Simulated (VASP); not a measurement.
A calculation with VASP 6.6.1 of TiS2 (native input, structure from a POSCAR):

The input INCAR:

```
  PREC = Accurate
  ENCUT = 520
  EDIFF = 1E-6
  ISMEAR = 0
  SIGMA = 0.05
  LREAL = F
  LASPH = T
  NELM = 100
  ALGO = Normal
  ISIF = 2
  LWAVE = F
  LCHARG = F
  GGA = PE
  NBANDS = 56
```

KPOINTS

```
regular mesh
0
Gamma
  5 5 5
```

File POSCAR:

```
TiS2
6.9356
    0.000000000000      0.707111087837      0.707111087837
    0.707111087837      0.000000000000      0.707111087837
    0.707111087837      0.707111087837      0.000000000000
Ti S
4 8
Direct
    0.6250000000      0.6250000000      0.6250000000
    0.1250000000      0.6250000000      0.6250000000
    0.6250000000      0.1250000000      0.6250000000
    0.6250000000      0.6250000000      0.1250000000
    0.8724209500      0.8724209500      0.3827371500
    0.8724209500      0.3827371500      0.8724209500
    0.3827371500      0.8724209500      0.8724209500
    0.3775790500      0.3775790500      0.3775790500
    0.3775790500      0.8672628500      0.3775790500
    0.3775790500      0.3775790500      0.8672628500
    0.8672628500      0.3775790500      0.3775790500
    0.8724209500      0.8724209500      0.8724209500
```

Potentials or basis: VASP PAW PBE potentials, release 64 (Ti_pv, S).

The run is started by

```console
$ cat potpaw_PBE.64/Ti_pv/POTCAR potpaw_PBE.64/S/POTCAR > POTCAR
$ mpirun -np 1 vasp_std > vasp.out
```

Measurements of this composition are mostly on another form, of space group No. 164.

**Question.** Write the same calculation in another form: ASE script, structure from a POSCAR.

**Answer.** As run:

run.py

```python
from ase.calculators.vasp import Vasp
from ase.dft.bandgap import bandgap
from ase.io import read

atoms = read('POSCAR')
calc = Vasp(
    directory='calc',
    xc='pbe',
    pp='PBE',
    setups='materialsproject',
    prec='Accurate',
    encut=520,
    ediff=1e-07,
    ismear=0,
    sigma=0.05,
    lreal=False,
    lasph=True,
    nelm=60,
    algo='Normal',
    isif=2,
    lwave=False,
    lcharg=False,
    kpts=[5, 5, 5],
    gamma=True,
)
atoms.calc = calc

print('energy (eV):', atoms.get_potential_energy())
print('free energy (eV):', atoms.get_potential_energy(force_consistent=True))
print('forces (eV/A):')
print(atoms.get_forces())
print('stress (eV/A^3, Voigt):', atoms.get_stress())
print('Fermi level (eV):', calc.get_fermi_level())
gap, top, bottom = bandgap(calc)
print('band gap (eV):', gap, 'from (spin, k, band)', top, 'to', bottom)
```

The input POSCAR:

```
TiS2
1.0
    0.0000000000      4.9042396608      4.9042396608
    4.9042396608      0.0000000000      4.9042396608
    4.9042396608      4.9042396608      0.0000000000
Ti S
4 8
Direct
    0.6250000000      0.6250000000      0.6250000000
    0.1250000000      0.6250000000      0.6250000000
    0.6250000000      0.1250000000      0.6250000000
    0.6250000000      0.6250000000      0.1250000000
    0.8724209500      0.8724209500      0.3827371500
    0.8724209500      0.3827371500      0.8724209500
    0.3827371500      0.8724209500      0.8724209500
    0.3775790500      0.3775790500      0.3775790500
    0.3775790500      0.8672628500      0.3775790500
    0.3775790500      0.3775790500      0.8672628500
    0.8672628500      0.3775790500      0.3775790500
    0.8724209500      0.8724209500      0.8724209500
```

Potentials or basis: VASP PAW PBE potentials, release 64 (Ti_pv, S).

The run is started by

```console
$ python run.py
```

Both were run:

|  | native input, structure from a POSCAR | ASE script, structure from a POSCAR |
| --- | --- | --- |
| Pressure | 0.7 GPa | 0.7 GPa |
| Largest force | 0.114 eV/Å | 0.115 eV/Å |
| Band gap on the k mesh | none (metal or under the smearing width) | none (metal or under the smearing width) |

Keys that steer only the numerical path or the files written may differ.

Cost: of two timed runs behind this (PBE single point; inputs of 12 atoms), the shorter took 2.4 min of wall time and the longer 2.5 min, on one MPI rank of Intel Xeon Platinum 8488C (Sapphire Rapids). The hosts were shared, so the times are rough.
